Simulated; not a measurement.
The system is MnRh.

```
Rh Mn
1.0
     2.77893    0.00000    0.00000
     0.00000    2.77893    0.00000
     0.00000    0.00000    3.56000
Rh Mn
1 1
Direct
  0.50000 0.50000 0.50000
  0.00000 0.00000 0.00000
```

Base run:

* Program: an electronic-structure code
* Functional: RPBE
* Potentials or basis: all-electron LAPW, scalar-relativistic
* Cutoff: 273 eV (chosen from the basis error)
* Basis error allowed: 0.001 eV/atom
* k mesh: 7 × 7 × 6
* Occupations: fermi-dirac, width 0.05 eV
* Spin: collinear spin, ferromagnetic start
* Starting moments: [0.6, 4.0] μB

Its results: pressure 5.4 GPa; net moment 3.41 μB per cell; site moments Rh +0.07; Mn +3.33 μB.

Q: The run is repeated on the same cell with these changes: functional from RPBE to revPBE. What comes out?

A: Pressure 3.9 GPa; net moment 3.38 μB per cell; site moments Rh +0.06; Mn +3.30 μB.

Caveats: the k mesh is thin for a metal, which can move the energy by tens of meV per atom.

Wall time of the runs with 2 atoms in the input: revPBE band structure, 44 s; RPBE band structure, 44 s. They ran on 2 threads of AMD EPYC (Zen 3). This isn't a like-for-like benchmark. The hosts were shared with other jobs. The program was a development build.
